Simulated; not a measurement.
What strain does to SnSeS (P3m1)

A 3-atom cell of SnSeS (P3m1) from a materials database, relaxed with r2SCAN+rVV10. The symmetry is P3m1 (No. 156, trigonal); a = 3.744 Å, c = 6.097 Å in the conventional setting, 24.67 Å³ an atom. Around Sn lie 3 S at 2.60 Å and 3 Se at 2.68 Å; around Se lie 3 Sn at 2.68 Å; around S lie 3 Sn at 2.60 Å.

The axes x, y and z are those of this cell:
```
Sn Se S
1.0
     3.74356    0.00000    0.00000
    -1.87178    3.24202    0.00000
     0.00000    0.00000    6.09684
Sn Se S
1 1 1
Direct
  0.33333 0.66667 0.00783
  0.00000 0.00000 0.74672
  0.66667 0.33333 0.24545
```

Unstrained: With PBE the valence top lies at k = (-0.094, 0.094, 0.229) and the conduction bottom at k = (0, 0.461, 0.336), 0.921 eV higher; the smallest vertical gap, at Γ, is 1.421 eV. The r2SCAN gap is indirect, 1.223 eV (k = (-0.094, 0.094, 0.229) to k = (0, 0.461, 0.336)), below the direct gap of 1.780 eV at k = (0, 0.417, 1/4). The HSE06 gap is indirect, 1.624 eV (k = (-0.094, 0.094, 0.229) to k = (0, 0.461, 0.336)), below the direct gap of 2.216 eV at Γ. Meshes: PBE 12×12×4, r2SCAN 12×12×4, HSE06 6×6×4. Strains are changes of length per length. After each strain the atoms were relaxed again with r2SCAN+rVV10 within the symmetry that the strain leaves, so tilts or polar shifts that break it weren't tested; points keep the names that they have in the unstrained zone. The values are computed, spin-unpolarised, and not measurements.

Changes of the least gap in eV (an overlap counts as a negative gap):
```json
{"strain": "isotropic -0.59 % on every length", "volume change (%)": "-1.8", "space group": "P3m1", "PBE": "-0.039", "r2SCAN": "-0.036", "HSE06": "-0.039"}
{"strain": "epitaxial +4.23 % in the xy plane, free normal strain -4.14 %", "volume change (%)": "+4.1", "space group": "P3m1", "PBE": "-0.437", "r2SCAN": "-0.405", "HSE06": "-0.398"}
{"strain": "uniaxial +5.19 % along z", "volume change (%)": "+5.2", "space group": "P3m1", "PBE": "+0.006", "r2SCAN": "+0.001", "HSE06": "+0.008"}
{"strain": "biaxial -5.13 % in x and y, z held", "volume change (%)": "-10.0", "space group": "P3m1", "PBE": "-0.463", "r2SCAN": "-0.449", "HSE06": "-0.468"}
```

Isotropic -0.59 % on every length. HSE06: the gap goes from 1.624 to 1.585 eV (-0.039 eV); the edges go from (-0.094, 0.094, 0.229) → (0, 0.461, 0.336) to (-0.083, 0.083, 0.253) → (0, 0.458, 0.339). Stress change with PBE, compression positive: xx +1.02, yy +1.02, zz +0.41 GPa.

Epitaxial +4.23 % in the xy plane, free normal strain -4.14 %. HSE06: the gap goes from 1.624 to 1.226 eV (-0.398 eV); the edges go from (-0.094, 0.094, 0.229) → (0, 0.461, 0.336) to Γ–K (0.11) → Γ. Stress change with PBE, compression positive: xx -4.85, yy -4.85, zz -0.51 GPa.

Uniaxial +5.19 % along z, other directions held. HSE06: the gap goes from 1.624 to 1.632 eV (+0.008 eV); the edges go from (-0.094, 0.094, 0.229) → (0, 0.461, 0.336) to (-0.062, 0.062, 0.297) → (0, 0.479, 0.365). Stress change with PBE, compression positive: xx -0.55, yy -0.55, zz -1.03 GPa.

Biaxial -5.13 % in x and y, z held. HSE06: the gap goes from 1.624 to 1.156 eV (-0.468 eV); the edges go from (-0.094, 0.094, 0.229) → (0, 0.461, 0.336) to A → (0, 0.466, 3/8). Stress change with PBE, compression positive: xx +9.91, yy +9.91, zz +2.32 GPa.

No spin-orbit coupling is included; it can move band edges with weight on the heavy atoms by tenths of an eV.

Where an edge lies off the special points, it is a point of the mesh or the k point where a search put PBE's edge or least direct gap, reused for the other functionals, whose own edges may lie a little apart.

Coordinates of k points refer to the reciprocal vectors of the primitive cell of the runs.

The meshes of the hybrids are coarse, so their gaps aren't converged to the digits shown.

Wall time of the runs with 3 atoms in the input: PBE single point (5 runs), 3.6 to 3.9 s each; r2SCAN single point (5 runs), 7.4 to 11 s each; HSE06 single point (5 runs), 58 to 85 s each. They ran on 4 threads of Arm Neoverse V1. Launch command: `dft run input.yaml --threads 4 --pin off --max-ram 4608MiB --backend cpu --events-out ev --progress --plain --runs-dir out`. Each time covers all that its run computed. The hosts were shared with other jobs. The program was a development build.
